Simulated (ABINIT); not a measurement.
The system is LaS.

```
CELL_PARAMETERS angstrom
0.00000 2.92700 2.92700
2.92700 0.00000 2.92700
2.92700 2.92700 0.00000
ATOMIC_POSITIONS crystal
La 0.00000 0.00000 0.00000
S 0.50000 0.50000 0.50000
```

Base run:

- Program: ABINIT 10.8.3 (patched build)
- Functional: BP86
- Potentials or basis: JTH PAW PBE v2.0
- Cutoff: 680 eV
- k mesh: 8 × 8 × 8
- Occupations: fermi-dirac, width 0.05 eV
- Spin: no spin polarisation

Its results: band gap on the k mesh none (metal or under the smearing width); pressure 2.1 GPa.

The run is repeated on the same cell with these changes: functional from BP86 to PW91. What comes out?

Band gap on the k mesh none (metal or under the smearing width); pressure 1.5 GPa.

Caveats: the PAW data sets were made with another functional, which shifts forces and pressure a little; spin-orbit coupling is left out, which moves the levels of the heavy elements.

Wall time of the runs with 2 atoms in the input: BP86 band structure, 1.7 min; PW91 band structure, 1.8 min. They ran on one thread of Arm Neoverse V2. Launch command: `abinit run.abi > log 2>&1`. Each time covers all that its run computed. The hosts were shared with other jobs.
